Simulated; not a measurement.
The system is AsRu.

```
Ru As
1.0
     5.73150    0.00000    0.00000
     0.00000    3.34278    0.00000
     0.00000    0.00000    6.36869
Ru As
4 4
Direct
  0.00543 0.75000 0.20446
  0.99457 0.25000 0.79554
  0.50543 0.75000 0.29554
  0.49457 0.25000 0.70446
  0.80378 0.75000 0.56990
  0.19622 0.25000 0.43010
  0.30378 0.75000 0.93010
  0.69622 0.25000 0.06990
```

The cell is a database's computed one.

Base run:

| Item | Value |
| --- | --- |
| Program | unnamed code |
| Functional | PBEsol |
| Potentials or basis | built-in PAW |
| Cutoff | 420 eV |
| Density cutoff | 1680 eV |
| k mesh | 5 × 8 × 4 |
| Occupations | fermi-dirac, width 0.05 eV |
| Spin | no spin polarisation |
| Hubbard terms | Ru d U = 1 eV |

Its results: band gap on the k mesh none (metal or under the smearing width); pressure -4.7 GPa; largest force 0.053 eV/Å.

Task: After a change of settings the same cell gave: band gap on the k mesh none (metal or under the smearing width); pressure -5.7 GPa; largest force 0.341 eV/Å. Which change was it?
A. hubbard terms from Ru d U = 1 eV to Ru d U = 4 eV
B. hubbard terms from Ru d U = 1 eV to Ru d U = 8 eV
C. hubbard terms from Ru d U = 1 eV to none; hubbard projectors from ortho-atomic (the default) to none

Result: A.

Caveats: U without spin polarisation on a metal has little footing; the PAW data sets come from PBE, with cores solved anew for the run's functional, which leaves a small shift of forces and pressure; the U is typed as a test and isn't derived for this compound.

Not every run made on this cell is shown here.

Wall times with 8 atoms in the input: PBEsol+U band structure (7 runs), 22 to 30 s each; PBEsol band structure, 25 s. They ran on 4 threads of Arm Neoverse V1. Launch command: `dft run input.yaml --threads 4 --pin off --max-ram 11264MiB --backend cpu --events-out ev --progress --plain --runs-dir out`. This isn't a like-for-like benchmark. The hosts were shared, so the times are rough. The program was a development build.
